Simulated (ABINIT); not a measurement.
# TiSe2 (P-3m1) in ABINIT: a series of runs, part 2 of 2

ABINIT 10.8.3 (patched build). The steps go on from the part before.

### Step 3. Relaxation of cell and atoms, PBEsol

The COD entry that gives the cell may itself be a prediction, so a difference from it is no test against experiment.

Input file run.abi:

```
# Pseudopotentials
pp_dirpath "./"
pseudos "Se.upf, Ti.upf"

# Structure
acell 3*1.0
rprim
     6.6820715767     0.0000000000     0.0000000000
    -3.3410357883     5.7868437353     0.0000000000
     0.0000000000     0.0000000000    11.3459156523
ntypat 2
znucl 34 22
natom 3
typat 1 1 2
chkprim 0
chksymtnons 0
tolsym 1.0e-6
xred
            2/3            1/3   0.7448000000
            1/3            2/3   0.2552000000
            0.0            0.0            0.0

# Plane-wave basis
ecut 1170.089609 eV
ecutsm 0.5

# k points
kptopt 1
ngkpt 7 7 4
nshiftk 1
shiftk 0.0 0.0 0.0

# Exchange and correlation
ixc -116133

# Bands and occupations
nband 27
occopt 3
tsmear 0.05 eV

# SCF cycle
nstep 80
tolvrs 1.0e-12

# Output
iomode 3
prteig 0
prtebands 0
prtwf 0
prtden 0

# Relaxation
ionmov 2
optcell 2
ntime 50
tolmxf 2.0e-5
dilatmx 1.08
```

Potentials or basis: PseudoDojo NC SR PBEsol v0.4.1 standard.

Command:

```sh
> mpirun --bind-to none -np 4 abinit run.abi > log 2>&1
```

run.abo:

```text
.Version 10.8.3 of ABINIT
 Symmetries : space group P-3 m 1 (#164); Bravais hP (primitive hexag.)
================================================================================
 Values of the parameters that define the memory need of the present run
     intxc =       0    ionmov =       2      iscf =       7    lmnmax =       6
     lnmax =       6     mgfft =      75  mpssoang =       3    mqgrid =    3618
     natom =       3  nloc_mem =       1    nspden =       1   nspinor =       1
    nsppol =       1      nsym =      12    n1xccc =    2501    ntypat =       2
    occopt =       3   xclevel =       2
       mpw =        7496          nfft =      151875          nkpt =          28
================================================================================
================================================================================

--------------------------------------------------------------------------------
------------- Echo of variables that govern the present computation ------------
[... 1355 lines left out ...]

== END DATASET(S) ==============================================================
================================================================================

 -outvars: echo values of variables after computation  --------
            acell      6.5670011806E+00  6.5670011805E+00  1.1185535902E+01 Bohr
           etotal     -3.0164578049E+02
            fcart      6.8337768111E-30  6.7073208985E-29  5.9876800614E-07
                       6.8337768111E-30  6.7073208985E-29 -5.9876800614E-07
                      -1.3667553622E-29 -1.3414641797E-28 -3.5293039469E-23
            rprim      1.0000000000E+00  0.0000000000E+00  0.0000000000E+00
                      -5.0000000000E-01  8.6602540379E-01  0.0000000000E+00
                       0.0000000000E+00  0.0000000000E+00  1.0000000000E+00
           strten      2.6545673819E-09  2.6547466829E-09  4.4443248248E-09
                       0.0000000000E+00  0.0000000000E+00 -1.5929342851E-13
           xangst      1.7375536832E+00  1.0031770867E+00  4.3753456586E+00
                       1.7335362160E-11  2.0063541734E+00  1.5437850284E+00
                      -2.6085414885E-28  1.2256883402E-27  2.3300888687E-19
             xred      6.6666666667E-01  3.3333333333E-01  7.3918720332E-01
                       3.3333333333E-01  6.6666666667E-01  2.6081279668E-01
                       1.2857080291E-28  4.0726885161E-28  3.9365389818E-20
 Calculation completed.
```

Results:

- Free energy: -8208.1998 eV
- Relaxed volume: 20.63 Å³/atom
- Relaxed cell: a = 3.475 Å, b = 3.475 Å, c = 5.919 Å, α = 90.00°, β = 90.00°, γ = 120.00°
- Space group after relaxing (to 0.05 Å): P-3m1 (No. 164)
- Energy gained by relaxing: 7.3 meV/atom
- Ionic steps: 11
- Pressure after relaxing: 0.0 GPa
- Band gap on the k mesh: none (metal or under the smearing width)

Step by step:
```csv
step,energy change (eV),largest force (eV/Å),pressure (GPa),volume (Å³)
1,0.0000,0.0887,-2.39,65.01
2,-0.0069,0.0149,-1.77,64.54
3,-0.0163,0.1864,0.12,63.13
4,-0.0173,0.1702,0.14,63.05
5,-0.0202,0.0287,-0.06,62.71
6,-0.0203,0.0283,-0.07,62.72
7,-0.0212,0.0160,-0.23,62.53
8,-0.0217,0.0056,-0.19,62.22
9,-0.0218,0.0009,-0.06,61.95
10,-0.0219,0.0006,-0.01,61.90
11,-0.0219,0.0000,0.00,61.90
```

Final structure:
```
CELL_PARAMETERS angstrom
3.47511 0.00000 0.00000
-1.73755 3.00953 0.00000
0.00000 0.00000 5.91913
ATOMIC_POSITIONS crystal
Se 0.66667 0.33333 0.73919
Se 0.33333 0.66667 0.26081
Ti 0.00000 0.00000 0.00000
```

Caveat: this functional lacks dispersion, which binds the layers, so the pressure and a relaxed spacing across them are unreliable.

### Step 4. Single point, PBEsol (cell relaxed)

Input file run.abi:

```
# Pseudopotentials
pp_dirpath "./"
pseudos "Se.upf, Ti.upf"

# Structure
acell 3*1.0
rprim
     6.5670011830     0.0000000000     0.0000000000
    -3.2835005820     5.6871898449     0.0000000000
     0.0000000000     0.0000000000    11.1855359000
ntypat 2
znucl 34 22
natom 3
typat 1 1 2
xcart
     1.7375537040     1.0031770766     4.3753456412
    -0.0000000140     2.0063541834     1.5437850488
     0.0000000000     0.0000000000     0.0000000000 Angstrom
chkprim 0
chksymtnons 0
tolsym 1.0e-6

# Plane-wave basis
ecut 1170.089609 eV

# k points
kptopt 1
ngkpt 7 7 4
nshiftk 1
shiftk 0.0 0.0 0.0

# Exchange and correlation
ixc -116133

# Bands and occupations
nband 27
occopt 3
tsmear 0.00183747

# SCF cycle
nstep 100
tolvrs 1.0e-10

# Output
iomode 3
prtwf 0
prteig 0
prtebands 0
enunit 2
prtden 1
prtvha 1
prtvclmb 1
prtpot 1
prtelf 1
```

Command:

```sh
> mpirun --bind-to none -np 4 abinit run.abi > log 2>&1
```

Hardware: 4 MPI ranks of Arm Neoverse V2, shared host.

Results (log left out):

| Property | Result |
| --- | --- |
| Free energy | -8208.1999 eV |
| Pressure | 0.0 GPa |
| Band gap on the k mesh | none (metal or under the smearing width) |
| Valence electrons inside the program's atomic spheres | Se 13.25; Ti 9.48 |

Levels at points of the mesh, in eV from the Fermi level:
| k point | band 19 | band 20 | band 21 | band 22 | band 23 | band 24 | band 25 | band 26 |
| --- | --- | --- | --- | --- | --- | --- | --- | --- |
| (0.00, 0.00, 0.00) | -2.24 | 0.29 | 0.54 | 0.54 | 0.60 | 0.64 | 0.64 | 3.45 |
| (0.00, 0.00, 0.50) | -2.17 | -2.17 | 0.37 | 0.37 | 0.52 | 0.52 | 1.31 | 3.86 |

### Step 5. Single point, PBE

Input file run.abi:

```
pp_dirpath "./"
pseudos "Se.GGA_PBE-JTH.xml, Ti.GGA_PBE-JTH.xml"

acell 3.536 3.536 6.004 Angstrom
rprim
     1.0000000000     0.0000000000     0.0000000000
    -0.5000000000     0.8660254038     0.0000000000
     0.0000000000     0.0000000000     1.0000000000
ntypat 2
znucl 34 22
natom 3
typat 1 1 2
xred
     0.6666666667     0.3333333333     0.7448000000
     0.3333333333     0.6666666667     0.2552000000
     0.0000000000     0.0000000000     0.0000000000

ecut 13.0
pawecutdg 26.0

kptopt 1
ngkpt 7 7 4
nshiftk 1
shiftk 0.0 0.0 0.0

ixc 11

nband 16
occopt 3
tsmear 0.05 eV

nstep 100
tolvrs 1.0e-9

iomode 3
prtwf 0
prtden 0
prteig 0
prtebands 0
prtvol 2
```

Potentials or basis: JTH PAW PBE v2.0.

Command:

```sh
> mpirun --bind-to none -np 4 abinit run.abi > log 2>&1
```

Hardware: 4 MPI ranks of Arm Neoverse V1, shared host.

The run converged. Its results:

```yaml
Free_energy: -2120.5848 eV
Pressure: 1.7 GPa
Largest_force: 0.094 eV/Å
Band_gap_on_the_k_mesh: none (metal or under the smearing width)
Valence_electrons_inside_the_program's_atomic_spheres: Se 3.97; Ti 10.11
```

Forces on the atoms (eV/Å):
```
Se   0.000  0.000 -0.094
Se   0.000  0.000  0.094
Ti   0.000  0.000  0.000
```

Stress tensor (GPa, compression positive):
```
1.17 0.00 0.00
0.00 1.17 0.00
0.00 0.00 2.72
```

Levels at points of the mesh, in eV from the Fermi level:
```
           k point  band 8  band 9  band 10  band 11  band 12  band 13  band 14  band 15  band 16
(0.00, 0.00, 0.00)   -2.33   -2.33     0.16     0.45     0.45     0.46     0.46     0.64     3.30
(0.00, 0.00, 0.50)   -2.59   -2.28    -2.28     0.23     0.23     0.44     0.44     1.21     3.63
```

Caveat: this functional lacks dispersion, which binds the layers, so the pressure and a relaxed spacing across them are unreliable.

### Step 6. The runs side by side

```tsv
task	level	potentials or basis	cell	cutoff (eV)	cell freedom (optcell)	optimiser (ionmov)	cutoff smearing ecutsm (Ha)	force stop (Ha/bohr)	fine-grid cutoff	gap on the mesh (eV)	pressure (GPa)	largest force (eV/Å)
single point	LDA	PseudoDojo NC SR LDA v0.4.1 standard	as given	1061	-	-	-	-	-	none	-5.3	0.27
relaxation of cell and atoms	PBEsol	PseudoDojo NC SR PBEsol v0.4.1 standard	relaxed	1170	2	2	0.5	2e-05	-	none	0.0	-
single point	PBEsol	PseudoDojo NC SR PBEsol v0.4.1 standard	cell relaxed	1170	-	-	-	-	-	none	0.0	-
single point	PBE	JTH PAW PBE v2.0	as given	354	-	-	-	-	707.496 eV	none	1.7	0.09
```

Alike in all rows: no spin polarisation; k mesh 7 × 7 × 4; smearing fermi-dirac 0.05 eV.

Caveats: this functional lacks dispersion, which binds the layers, so the pressure and a relaxed spacing across them are unreliable (some runs).

Total energies depend on the potentials used, so only differences within one code and one set of settings carry meaning.
